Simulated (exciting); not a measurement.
# InTe (Fm-3m) in exciting: notebook

Aim: see how the results for InTe move with the level of theory and the settings. Levels: PBE, LDA. Tasks: band structure.

Program: exciting sodium. These are calculated values, not measurements. Logs are shortened: lines on timing, memory, paths and dates and some standing lists are left out, and cuts for length are marked.

## Step 1: The structure

Symmetry: Fm-3m, No. 225, cubic system. Conventional cell: a = 6.160 Å, b = 6.160 Å, c = 6.160 Å, α = 90.00°, β = 90.00°, γ = 90.00°. Te (site symmetry m-3m) is surrounded by 6 In at 3.08 Å. Around In (site symmetry m-3m) lie 6 Te at 3.08 Å.

## Step 2: Band structure, PBE

input.xml

```xml
<input>
  <title>InTe</title>
  <structure speciespath="./" tshift="false">
    <crystal scale="1">
      <basevect>0.000000000000 5.820356463847 5.820356463847</basevect>
      <basevect>5.820356463847 0.000000000000 5.820356463847</basevect>
      <basevect>5.820356463847 5.820356463847 0.000000000000</basevect>
    </crystal>
    <species speciesfile="Te.xml" rmt="2.3">
      <atom coord="0.500000000000 0.500000000000 0.500000000000"/>
    </species>
    <species speciesfile="In.xml" rmt="2.3">
      <atom coord="0.000000000000 0.000000000000 0.000000000000"/>
    </species>
  </structure>
  <groundstate do="fromscratch" ngridk="8 8 8" rgkmax="9" gmaxvr="14" lmaxapw="10" lmaxmat="10" lmaxvr="8" xctype="GGA_PBE" stype="Fermi Dirac" swidth="0.00183747" nempty="10" ValenceRelativity="iora*" epsengy="1e-05" epspot="1e-05" maxscl="60" outputlevel="low"/>
  <properties>
    <bandstructure>
      <plot1d>
        <path steps="80">
          <point coord="0 0 0" label="G"/>
          <point coord="0.5 0 0.5" label="X"/>
          <point coord="0.5 0.25 0.75" label="W"/>
          <point coord="0.375 0.375 0.75" label="K"/>
          <point coord="0 0 0" label="G"/>
          <point coord="0.5 0.5 0.5" label="L"/>
          <point coord="0.625 0.25 0.625" label="U"/>
          <point coord="0.5 0.25 0.75" label="W"/>
          <point coord="0.5 0.5 0.5" label="L"/>
          <point coord="0.375 0.375 0.75" label="K" breakafter="true"/>
          <point coord="0.625 0.25 0.625" label="U"/>
          <point coord="0.5 0 0.5" label="X"/>
        </path>
      </plot1d>
    </bandstructure>
  </properties>
</input>
```

Potentials or basis: all-electron LAPW+lo, shipped species files, valence relativity iora*.

Command:

```sh
OMP_NUM_THREADS=1 exciting_smp
```

INFO.OUT:

```text
================================================================================
EXCITING SODIUM started
[... 10 lines left out ...]

 Lattice vectors (cartesian) :
      0.0000000000      5.8203564638      5.8203564638
      5.8203564638      0.0000000000      5.8203564638
      5.8203564638      5.8203564638      0.0000000000

 Reciprocal lattice vectors (cartesian) :
     -0.5397594929      0.5397594929      0.5397594929
      0.5397594929     -0.5397594929      0.5397594929
      0.5397594929      0.5397594929     -0.5397594929

 Unit cell volume                           :     394.3471861533
 Brillouin zone volume                      :       0.6290147924

 Species :    1 (Te)
     parameters loaded from                 :    Te.xml
     name                                   :    tellurium

     atomic positions (lattice) :
       1 :   0.50000000  0.50000000  0.50000000

 Species :    2 (In)
     parameters loaded from                 :    In.xml
     name                                   :    indium

     atomic positions (lattice) :
       1 :   0.00000000  0.00000000  0.00000000

 Total number of atoms per unit cell        :       2

 Spin treatment                             :    spin-unpolarised

 Number of Bravais lattice symmetries       :      48
 Number of crystal symmetries               :      48

 k-point grid                               :       8    8    8
 Total number of k-points                   :      29
 k-point set is reduced with crystal symmetries

 R^MT_min * |G+k|_max (rgkmax)              :       9.00000000

 G-vector grid sizes                        :      40    40    40
 Total number of G-vectors                  :   18197

 Total nuclear charge                       :    -101.00000000
 Total electronic charge                    :     101.00000000

 Number of empty states                     :      10
 Total number of valence states             :      28

 Exchange-correlation type                  :      20
[... 11 lines left out ...]
* Groundstate module started                                                   *
********************************************************************************
 Output level for this task is set to low

++++++++++++++++++++++++++++++++++++++++++++++++++++++++++++++++++++++++++++++++
[... 5 lines left out ...]
+ SCF iteration number :    1                                                  +
++++++++++++++++++++++++++++++++++++++++++++++++++++++++++++++++++++++++++++++++
 Total energy                               :    -12678.75247186
 _______________________________________________________________
 Fermi energy                               :         0.24523641
 DOS at Fermi energy (states/Ha/cell)       :        41.15410682
 Electron charge: Core leakage              :         0.00283300

++++++++++++++++++++++++++++++++++++++++++++++++++++++++++++++++++++++++++++++++
+ SCF iteration number :    2                                                  +
++++++++++++++++++++++++++++++++++++++++++++++++++++++++++++++++++++++++++++++++
 Total energy                               :    -12679.40835842
 _______________________________________________________________
 Fermi energy                               :         0.24355054
 DOS at Fermi energy (states/Ha/cell)       :        39.26194576
 Electron charge: Core leakage              :         0.00282970

 RMS change in effective potential (target) :  0.309833E-01  ( 0.100000E-04)
 Absolute change in total energy   (target) :  0.655887      ( 0.100000E-04)
 Charge distance                   (target) :  0.974506E-03  ( 0.100000E-04)

++++++++++++++++++++++++++++++++++++++++++++++++++++++++++++++++++++++++++++++++
+ SCF iteration number :    3                                                  +
++++++++++++++++++++++++++++++++++++++++++++++++++++++++++++++++++++++++++++++++
 Total energy                               :    -12679.73084105
 _______________________________________________________________
 Fermi energy                               :         0.24215015
[... 30 lines left out ...]
 Absolute change in total energy   (target) :  0.573785      ( 0.100000E-04)
 Charge distance                   (target) :  0.504392E-03  ( 0.100000E-04)

++++++++++++++++++++++++++++++++++++++++++++++++++++++++++++++++++++++++++++++++
+ SCF iteration number :    6                                                  +
++++++++++++++++++++++++++++++++++++++++++++++++++++++++++++++++++++++++++++++++
 Total energy                               :    -12680.26058129
 _______________________________________________________________
 Fermi energy                               :         0.23826015
 DOS at Fermi energy (states/Ha/cell)       :        37.10676598
 Electron charge: Core leakage              :         0.00281104
[... 70 lines left out ...]
++++++++++++++++++++++++++++++++++++++++++++++++++++++++++++++++++++++++++++++++
+ SCF iteration number :   12                                                  +
++++++++++++++++++++++++++++++++++++++++++++++++++++++++++++++++++++++++++++++++
 Total energy                               :    -12680.18930181
 _______________________________________________________________
 Fermi energy                               :         0.23830624
 DOS at Fermi energy (states/Ha/cell)       :        37.14817387
 Electron charge: Core leakage              :         0.00281188

 RMS change in effective potential (target) :  0.244073E-06  ( 0.100000E-04)
 Absolute change in total energy   (target) :  0.159237E-03  ( 0.100000E-04)
 Charge distance                   (target) :  0.474858E-07  ( 0.100000E-04)

++++++++++++++++++++++++++++++++++++++++++++++++++++++++++++++++++++++++++++++++
+ SCF iteration number :   13                                                  +
++++++++++++++++++++++++++++++++++++++++++++++++++++++++++++++++++++++++++++++++
 Total energy                               :    -12680.18928183
 _______________________________________________________________
 Fermi energy                               :         0.23830623
 DOS at Fermi energy (states/Ha/cell)       :        37.14816920
 Electron charge: Core leakage              :         0.00281188

 RMS change in effective potential (target) :  0.288809E-07  ( 0.100000E-04)
 Absolute change in total energy   (target) :  0.199753E-04  ( 0.100000E-04)
 Charge distance                   (target) :  0.116966E-07  ( 0.100000E-04)

++++++++++++++++++++++++++++++++++++++++++++++++++++++++++++++++++++++++++++++++
+ SCF iteration number :   14                                                  +
++++++++++++++++++++++++++++++++++++++++++++++++++++++++++++++++++++++++++++++++
 Total energy                               :    -12680.18928000
 _______________________________________________________________
 Fermi energy                               :         0.23830622
 DOS at Fermi energy (states/Ha/cell)       :        37.14818184
 Electron charge: Core leakage              :         0.00281188

 RMS change in effective potential (target) :  0.103714E-07  ( 0.100000E-04)
 Absolute change in total energy   (target) :  0.183126E-05  ( 0.100000E-04)
 Charge distance                   (target) :  0.143185E-08  ( 0.100000E-04)

++++++++++++++++++++++++++++++++++++++++++++++++++++++++++++++++++++++++++++++++
+ SCF iteration number :   15                                                  +
++++++++++++++++++++++++++++++++++++++++++++++++++++++++++++++++++++++++++++++++
 Total energy                               :    -12680.18927864
 _______________________________________________________________
 Fermi energy                               :         0.23830623
 DOS at Fermi energy (states/Ha/cell)       :        37.14818720
 Electron charge: Core leakage              :         0.00281188

 RMS change in effective potential (target) :  0.191657E-08  ( 0.100000E-04)
 Absolute change in total energy   (target) :  0.135628E-05  ( 0.100000E-04)
 Charge distance                   (target) :  0.715362E-09  ( 0.100000E-04)

++++++++++++++++++++++++++++++++++++++++++++++++++++++++++++++++++++++++++++++++
| Convergency criteria checked for the last 2 iterations                       +
| Convergence targets achieved. Performing final SCF iteration                 +
++++++++++++++++++++++++++++++++++++++++++++++++++++++++++++++++++++++++++++++++
 Total energy                               :    -12680.18927824
 _______________________________________________________________
 Fermi energy                               :         0.23830623
 DOS at Fermi energy (states/Ha/cell)       :        37.14818719
 Electron charge: Core leakage              :         0.00281188

++++++++++++++++++++++++++++++++++++++++++++++++++++++++++++++++++++++++++++++++
[... 12 lines left out ...]
| EXCITING SODIUM stopped                                                      =
================================================================================
```

It took 2.1 min on 1 thread of Arm Neoverse V2, shared host; peak memory 0.15 GiB.

What came out:

```
Free energy            : -345045.5390 eV
Band gap on the k mesh : none (metal or under the smearing width)
```

Levels at the corners of the path, in eV from the Fermi level:
| point | band 16 | band 17 | band 18 | band 19 | band 20 | band 21 |
| --- | --- | --- | --- | --- | --- | --- |
| Γ | -1.74 | -1.74 | -1.74 | 5.22 | 5.22 | 5.22 |
| X | -4.11 | -3.38 | -3.38 | 2.68 | 6.81 | 6.81 |
| W | -4.54 | -4.54 | 0.23 | 2.49 | 5.23 | 5.23 |
| K | -4.92 | -2.85 | -1.53 | 3.94 | 4.66 | 5.72 |
| Γ | -1.74 | -1.74 | -1.74 | 5.22 | 5.22 | 5.22 |
| L | -1.48 | -1.48 | 1.04 | 1.86 | 1.86 | 2.03 |
| U | -4.92 | -2.85 | -1.53 | 3.94 | 4.66 | 5.72 |
| W | -4.54 | -4.54 | 0.23 | 2.49 | 5.23 | 5.23 |
| L | -1.48 | -1.48 | 1.04 | 1.86 | 1.86 | 2.03 |
| K | -4.92 | -2.85 | -1.53 | 3.94 | 4.66 | 5.72 |
| U | -4.92 | -2.85 | -1.53 | 3.94 | 4.66 | 5.72 |
| X | -4.11 | -3.38 | -3.38 | 2.68 | 6.81 | 6.81 |

Caveat: the log's total energy holds no entropy term; the free energy is that total less TS from the occupations; spin-orbit coupling is left out, which moves the levels of the heavy elements.

[end of part 1 of 2]
